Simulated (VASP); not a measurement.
Runs of VASP 6.6.1 on Mg3Fe. Symmetry: Pmm2, No. 25, orthorhombic system. Conventional cell: a = 2.933 Å, b = 4.670 Å, c = 5.149 Å, α = 90.00°, β = 90.00°, γ = 90.00°. Fe (site symmetry mm2) is surrounded by 10 Mg at 2.80 to 2.98 Å and 2 Fe at 2.93 Å. Around Mg (site symmetry mm2) lie 10 Mg at 2.80 to 3.13 Å and 2 Fe at 2.80 Å. Mg (site symmetry mm2) is surrounded by 8 Mg at 2.80 to 3.13 Å and 4 Fe at 2.88 Å. Mg (site symmetry mm2) has 8 Mg at 2.93 Å and 4 Fe at 2.94 to 2.98 Å as nearest neighbours. The cell comes from a database or a generator and needn't be the stable form of this composition.

```csv
task,level,U,cell,k mesh,cutoff (eV),smearing,gap on the mesh (eV),pressure (GPa),moment (μB),relaxed volume (Å³/atom),largest force (eV/Å)
single point,PBE,-,as given,9 × 6 × 5,520,gaussian 0.1 eV,none,3.0,2.31,-,0.17
relaxation of cell and atoms,PBE+U,Fe d U = 4 eV,relaxed,7 × 5 × 4,600,fermi-dirac 0.05 eV,none,0.0,3.39,20.48,0.01
relaxation of cell and atoms,PBE+U,Fe d U = 8 eV,relaxed,7 × 5 × 4,600,fermi-dirac 0.05 eV,none,0.0,3.04,(c),0.01
relaxation of cell and atoms,PBE,-,relaxed,7 × 5 × 4,600,fermi-dirac 0.05 eV,none,0.0,2.43,18.63,0.01
relaxation of cell and atoms,PBE+U,Fe d U = 5 eV,relaxed,7 × 5 × 4,600,fermi-dirac 0.05 eV,none,0.0,2.99,20.41,0.01
relaxation of cell and atoms,PBE+U,Fe d U = 2 eV,relaxed,7 × 5 × 4,600,fermi-dirac 0.05 eV,none,0.0,(a),(b),0.01
relaxation of cell and atoms,PBE+U,Fe d U = 6 eV,relaxed,7 × 5 × 4,600,fermi-dirac 0.05 eV,none,0.0,3.10,20.33,0.01
relaxation of cell and atoms,PBE+U,Fe d U = 3 eV,relaxed,7 × 5 × 4,600,fermi-dirac 0.05 eV,none,0.0,2.95,19.83,0.01
```

Alike in all rows: potentials or basis VASP PAW PBE potentials, release 64 (Fe, Mg); spin collinear, ferromagnetic start.

Fill in the values left out.

(a) 2.84; (b) 19.46; (c) 20.54.

Caveats: the U is typed as a test and isn't derived for this compound (some runs); the volume moved by over 15 % at a fixed basis, so the end points are rough (some runs).

A k mesh can miss the band edges.

A gap of «none» marks a metal or a gap under the smearing width.

Not every run made on this cell is shown here.

Wall time of the runs with 4 atoms in the input: PBE single point, 3.4 min; PBE cell relaxation, 8 min; PBE+U cell relaxation (6 runs), 9.2 to 34 min each. They ran on one MPI rank of Intel Xeon Platinum 8375C (Ice Lake). Launch command: `mpirun -np 1 vasp_std > vasp.out`. This isn't a like-for-like benchmark. The hosts were shared with other jobs.
